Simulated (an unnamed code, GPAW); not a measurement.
## A script for AlTlF4 (GLLB-SC)

These are simulated results from GPAW 26.7.0, not measurements. The cell began as a measured structure and was relaxed with r2SCAN+rVV10 in plane waves (unnamed code). All runs are without spin polarisation.

It is tetragonal, P4/mmm (No. 123); conventional cell a = 3.632 Å, c = 6.247 Å, 13.73 Å³ an atom. Around Al lie 6 F at 1.77–1.82 Å; around Tl lie 8 F at 2.90 Å; around F lie 2 Al at 1.82 Å; around F lie 1 Al at 1.77 Å and 4 Tl at 2.90 Å.

GLLB-SC is a model potential. Its fundamental gap is the Kohn-Sham gap plus a derivative discontinuity, which the script evaluates at the band edges among the listed k points. Its total energy isn't variational and serves nothing here.

Input script:

```python
import json
from ase import Atoms
from gpaw import GPAW, PW, FermiDirac

atoms = Atoms(['Al', 'Tl', 'F', 'F', 'F', 'F'],
              cell=[[3.63156561, 0.0, 0.0], [0.0, 3.63156561, 0.0], [0.0, 0.0, 6.2468758]],
              scaled_positions=[[0.0, 0.0, 0.0], [0.5, 0.5, 0.5], [0.5, 0.0, 0.0], [0.0, 0.5, 0.0], [0.0, 0.0, 0.283144074], [0.0, 0.0, 0.716855926]],
              pbc=True)
calc = GPAW(mode=PW(400), xc='GLLBSC', kpts={'size': (4, 4, 4), 'gamma': True},
            occupations=FermiDirac(0.02), maxiter=100, legacy_gpaw=True, txt='gpaw.txt')
atoms.calc = calc
res = {'energy': atoms.get_potential_energy(force_consistent=True)}
res['electrons'] = calc.get_number_of_electrons()
res['k'] = calc.get_ibz_k_points().tolist()
res['levels'] = [calc.get_eigenvalues(kpt=i).tolist() for i in range(len(res['k']))]
points = [[0.0, 0.0, 0.0], [0.0, 0.5, 0.0], [0.5, 0.5, 0.0], [0.0, 0.0, 0.5], [0.0, 0.5, 0.5], [0.5, 0.5, 0.5]]
bands = calc.fixed_density(kpts=points, symmetry='off', nbands=round(res['electrons']) // 2 + 6, convergence={'bands': -2}, txt='bands.txt')
res['points'] = [bands.get_eigenvalues(kpt=i).tolist() for i in range(len(points))]
homo, lumo = bands.get_homo_lumo()
potential = calc.hamiltonian.xc.response.calculate_discontinuity_potential(homo, lumo)
res['discontinuity'] = bands.hamiltonian.xc.response.calculate_discontinuity(potential)
json.dump(res, open('results.json', 'w'))
print('free energy (eV):', round(res['energy'], 5))
```

Command: `python run.py`.

The log gpaw.txt, trimmed of paths, versions and times, then the last line on the terminal. An iter line gives the energy in eV and the logarithms of the changes of orbitals (plane waves alone) and density (c: converged):

```
___ ___ ___ _ _ _
 |   |   |_  | | | |

 | | | | | . | | | |

 |__ |  _|___|_____|  26.7.0
 |___|_|

Input parameters:
  kpts: {gamma: True,
         size: (4, 4, 4)}
  maxiter: 100
  mode: {ecut: 400.0,
         name: pw}
  occupations: {fixmagmom: False,
                name: fermi-dirac,
                width: 0.02}
  xc: GLLBSC

System changes: positions, numbers, cell, pbc, initial_charges, initial_magmoms

Initialize ...

species:
  Al:
    name:    Aluminium
    Z:       13.0
    valence: 3
    core:    10
    charge:  0.0  # [|e|]
    compensation charges:
      type: gauss
      rc: 0.34  # [Å]
      lmax: 2
    cutoffs:
      filter: 1.91  # [Å]
      core: 2.36  # [Å]
    projectors
    | kind |    occ | energy [eV] | rcut [Å] |

    |------|--------|-------------|----------|

    |   3s |  2.000 |      -7.950 |    1.085 |

    |   3p |  1.000 |      -3.225 |    1.085 |

    |    s |        |      19.261 |    1.085 |

    |    p |        |      23.986 |    1.085 |

    |    d |        |       0.000 |    1.085 |

    Using partial waves for Al as LCAO basis

  Tl:
    name:    Thallium
    Z:       81.0
    valence: 13
    core:    68
    charge:  0.0  # [|e|]
    compensation charges:
      type: gauss
      rc: 0.38  # [Å]
      lmax: 2
    cutoffs:
      filter: 2.11  # [Å]
      core: 2.55  # [Å]
    projectors
    | kind |    occ | energy [eV] | rcut [Å] |

    |------|--------|-------------|----------|

    |   6s |  2.000 |      -9.910 |    1.212 |

    |   6p |  1.000 |      -2.880 |    1.270 |

    |   5d | 10.000 |     -16.502 |    1.191 |

    |    s |        |      17.302 |    1.212 |

    |    p |        |      24.332 |    1.270 |

    |    d |        |      10.709 |    1.191 |

    Using partial waves for Tl as LCAO basis

  F:
    name:    Fluorine
    Z:       9.0
    valence: 7
    core:    2
    charge:  0.0  # [|e|]
    compensation charges:
      type: gauss
      rc: 0.20  # [Å]
      lmax: 2
    cutoffs:
      filter: 1.14  # [Å]
      core: 0.74  # [Å]
    projectors
    | kind |    occ | energy [eV] | rcut [Å] |

    |------|--------|-------------|----------|

    |   2s |  2.000 |     -36.122 |    0.635 |

    |   2p |  5.000 |     -16.598 |    0.635 |

    |    s |        |      -8.911 |    0.635 |

    |    p |        |      10.613 |    0.635 |

    |    d |        |       0.000 |    0.635 |

    Using partial waves for F as LCAO basis

Reference energy: -567312.137686  # eV

Spin-paired calculation

Convergence criteria:
 Maximum [total energy] change in last 3 cyles: 0.0005 eV / valence electron
 Maximum integral of absolute [dens]ity change: 0.0001 electrons / valence electron
 Maximum integral of absolute [eigenst]ate change: 4e-08 eV^2 / valence electron
 Maximum number of scf [iter]ations: 100
 (Square brackets indicate name in SCF output, whereas a 'c' in
 the SCF output indicates the quantity has converged.)

Symmetries present (total): 16

  ( 1  0  0)  ( 1  0  0)  ( 1  0  0)  ( 1  0  0)  ( 0  1  0)  ( 0  1  0)
  ( 0  1  0)  ( 0  1  0)  ( 0 -1  0)  ( 0 -1  0)  ( 1  0  0)  ( 1  0  0)
  ( 0  0  1)  ( 0  0 -1)  ( 0  0  1)  ( 0  0 -1)  ( 0  0  1)  ( 0  0 -1)

  ( 0  1  0)  ( 0  1  0)  ( 0 -1  0)  ( 0 -1  0)  ( 0 -1  0)  ( 0 -1  0)
[... 4 lines left out ...]
  ( 0  1  0)  ( 0  1  0)  ( 0 -1  0)  ( 0 -1  0)
  ( 0  0  1)  ( 0  0 -1)  ( 0  0  1)  ( 0  0 -1)

64 k-points: 4 x 4 x 4 Monkhorst-Pack grid + [1/8,1/8,1/8]
18 k-points in the irreducible part of the Brillouin zone
       k-points in crystal coordinates                weights
   0:     0.00000000    0.00000000    0.00000000          1/64
   1:     0.00000000    0.00000000    0.25000000          2/64
   2:     0.00000000    0.00000000    0.50000000          1/64
   3:     0.25000000    0.00000000    0.00000000          4/64
   4:     0.25000000    0.00000000    0.25000000          8/64
   5:     0.25000000    0.00000000    0.50000000          4/64
   6:     0.25000000    0.25000000    0.00000000          4/64
   7:     0.25000000    0.25000000    0.25000000          8/64
   8:     0.25000000    0.25000000    0.50000000          4/64
   9:     0.50000000    0.00000000    0.00000000          2/64
          ...
  17:     0.50000000    0.50000000    0.50000000          1/64

Wave functions: Plane wave expansion
  Cutoff energy: 400.000 eV
  Number of coefficients (min, max): 1480, 1536
  Pulay-stress correction: 0.000000 eV/Ang^3 (de/decut=0.000000)
  Using FFTW library
  ScaLapack parameters: grid=1x1, blocksize=None
  Wavefunction extrapolation:
    Improved wavefunction reuse through dual PAW basis

Occupation numbers: Fermi-Dirac:
  width: 0.0200  # eV

Eigensolver
   Davidson(niter=2)

Densities:
  Coarse grid: 18*18*30 grid
  Fine grid: 36*36*60 grid
  Total Charge: 0.000000

Density mixing:
  Method: separate
  Backend: msr1
  Linear mixing parameter: 0.05
  old densities: 10
  Width of damping distribution: 1.1
  Damping of long wavelength oscillations: 20

Hamiltonian:
  XC and Coulomb potentials evaluated on a 36*36*60 grid
  Using the GLLBSC Exchange-Correlation functional
  External potential:
    NoExternalPotential

XC parameters: GLLBSC functional being used consists of
  -----------------------------------------------------------------------
  | Weight | Module     | Description                                   |

  -----------------------------------------------------------------------
  |  1.000 | SCREENING  | GGA_X_PBE_SOL with 2 nearest neighbor stencil |

  |  1.000 | RESPONSE   | eps=0.0500 eV                                 |

  |  1.000 | XC         | GGA_C_PBE_SOL with 2 nearest neighbor stencil |

  -----------------------------------------------------------------------

Total number of cores used: 1

Number of atoms: 6
Number of atomic orbitals: 29
Number of bands in calculation: 29
Number of valence electrons: 44
Bands to converge: occupied

... initialized

Initializing position-dependent things.

Density initialized from atomic densities
Creating initial wave functions:
  29 bands from LCAO basis set

   .--------.
  /|        |

 * |        |

 | |        |

 F |        |

 | |   Tl   |

 | |        |

 | |        |

 F .--------.
 |F        /
 Al--F----*
Positions:
   0 Al     0.000000    0.000000    0.000000    ( 0.0000,  0.0000,  0.0000)
   1 Tl     1.815783    1.815783    3.123438    ( 0.0000,  0.0000,  0.0000)
   2 F      1.815783    0.000000    0.000000    ( 0.0000,  0.0000,  0.0000)
   3 F      0.000000    1.815783    0.000000    ( 0.0000,  0.0000,  0.0000)
   4 F      0.000000    0.000000    1.768766    ( 0.0000,  0.0000,  0.0000)
   5 F      0.000000    0.000000    4.478110    ( 0.0000,  0.0000,  0.0000)

Unit cell:
           periodic     x           y           z      points  spacing
  1. axis:    yes    3.631566    0.000000    0.000000    18     0.2018
  2. axis:    yes    0.000000    3.631566    0.000000    18     0.2018
  3. axis:    yes    0.000000    0.000000    6.246876    30     0.2082

  Lengths:   3.631566   3.631566   6.246876
  Angles:   90.000000  90.000000  90.000000

Effective grid spacing dv^(1/3) = 0.2039

iter:   1   -37.503401
iter:   2   -33.238909   -1.44  -1.06
iter:   3   -28.749587   -1.04  -1.12
iter:   4   -27.043484   -1.47  -1.38
iter:   5   -27.410740   -1.76  -1.54
iter:   6   -26.550556   -2.31  -1.92
iter:   7   -26.506798   -3.42  -2.23
iter:   8   -26.642698   -3.24  -2.26
iter:   9   -26.617484   -4.30  -2.85
iter:  10   -26.585176   -4.54  -3.02
iter:  11   -26.592385   -5.56  -3.80
iter:  12   -26.591861c  -6.32  -4.15c
iter:  13   -26.591547c  -7.26  -4.44c
iter:  14   -26.590564c  -7.70c -4.82c

Converged after 14 iterations.

Energy contributions relative to reference atoms: (reference = -567312.137686)

Kinetic:        +16.280242
Potential:       -7.882887
External:        +0.000000
XC:             -36.051725
Entropy (-ST):   -0.000000
Local:           +1.063805
SIC:             +0.000000
--------------------------
Free energy:    -26.590564
Extrapolated:   -26.590564

GLLBSC response reference energy: -0.34345 eV (from HOMO)

Showing only first 2 kpts
 Kpt  Band  Eigenvalues  Occupancy
  0    20     -2.69528    2.00000
  0    21     -2.21628    2.00000
  0    22      5.80502    0.00000
  0    23      9.08107    0.00000

  1    20     -2.56746    2.00000
  1    21     -1.75098    2.00000
  1    22      5.31336    0.00000
  1    23      9.85446    0.00000

Fermi level: 2.69385

Gap: 5.052 eV
Transition (v -> c):
  (s=0, k=11, n=21, [0.50, 0.00, 0.50]) -> (s=0, k=9, n=22, [0.50, 0.00, 0.00])
Direct/indirect transitions are different
Direct gap: 5.103 eV
Transition at: (s=0, k=9, n=21, [0.50, 0.00, 0.00])

free energy (eV): -26.59056
```

The gap in the log is over the mesh alone; results.json adds the listed points. GLLB-SC gives a gap of 7.10 eV (5.052 eV Kohn-Sham over the listed points plus 2.048 eV discontinuity). On the same cell, plane-wave PBE (unnamed code, 8×8×4 k points and the special points) gives a gap of 4.28 eV and r2SCAN a gap of 4.75 eV; on shared hosts these took about 7.8 and 18 core-seconds on the 6-atom cell. Spin-orbit coupling, left out in all these runs, can cut or reorder the gap by tenths of an eV, up to about 1 eV with Pb or Bi.

Spin-orbit coupling is left out; in compounds of Pb, Bi, Tl or Hg it can lower a gap by up to about 1 eV, split its edges or invert the bands.
